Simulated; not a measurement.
CaNi3:

```
Ni Ca
1.0
     2.48857    1.43678    7.99706
    -2.48857    1.43678    7.99706
     0.00000   -2.87355    7.99706
Ni Ca
9 3
Direct
  0.50000 0.50000 0.50000
  0.33253 0.33253 0.33253
  0.66747 0.66747 0.66747
  0.58020 0.08266 0.58020
  0.58020 0.58020 0.08266
  0.08266 0.58020 0.58020
  0.41980 0.91734 0.41980
  0.41980 0.41980 0.91734
  0.91734 0.41980 0.41980
  0.00000 0.00000 0.00000
  0.14031 0.14031 0.14031
  0.85969 0.85969 0.85969
```

The cell is a database's computed one.

| Property | Result |
| --- | --- |
| Program | unnamed code |
| Task | relaxation of cell and atoms |
| Functional | revPBE |
| Dispersion | D3(BJ) |
| Potentials or basis | built-in PAW |
| Cutoff | 420 eV (not typed: the program's choice for these potentials) |
| k mesh | 6 × 6 × 6 |
| Occupations | fermi-dirac, width 0.05 eV |
| Spin | collinear spin, ferromagnetic start |
| Starting moments | [1.0, 1.0, 1.0, 1.0, 1.0, 1.0, 1.0, 1.0, 1.0, 0.0, 0.0, 0.0] μB |

At the start: volume 14.30 Å³/atom.

Question: Where does the relaxation end?

Answer: It ends after 6 steps and the volume is 13.82 Å³/atom (-3.4 %); space group R-3m (No. 166, to 0.05 Å); moment 2.25 μB per cell.

Step by step:
```
step  energy change (eV)  largest force (eV/Å)  volume (Å³)
   1              0.0000                0.0349       171.56
   2             -0.0696                0.1142       167.14
   3             -0.0751                0.1079       165.43
   4             -0.0769                0.0049       165.84
   5             -0.0771                0.0018       165.79
   6             -0.0752                0.0018       165.79
```

Final structure:
```
Ni Ca
1.0
     2.45122    1.41521    7.96538
    -2.45122    1.41521    7.96538
     0.00000   -2.83043    7.96538
Ni Ca
9 3
Direct
  0.50000 0.50000 0.50000
  0.33260 0.33260 0.33260
  0.66740 0.66740 0.66740
  0.58101 0.08198 0.58101
  0.58101 0.58101 0.08198
  0.08198 0.58101 0.58101
  0.41899 0.91802 0.41899
  0.41899 0.41899 0.91802
  0.91802 0.41899 0.41899
  0.00000 0.00000 0.00000
  0.14052 0.14052 0.14052
  0.85948 0.85948 0.85948
```

Caveat: the plane-wave basis is chosen anew once the cell has moved, so the energies of steps on either side of that aren't comparable; the PAW data sets come from PBE, with cores solved anew for the run's functional, which leaves a small shift of forces and pressure.

The revPBE+D3(BJ) cell relaxation behind this (12 atoms in its input) needed 4.8 min of wall time on 4 threads of Intel Xeon at 2.5 GHz (Skylake/Cascade Lake), with a peak memory of 1.5 GiB. Command: `dft run input.yaml --threads 4 --pin off --max-ram 11264MiB --backend cpu --events-out ev --progress --plain --runs-dir out`. The host was shared, so the time is rough. The program was a development build.
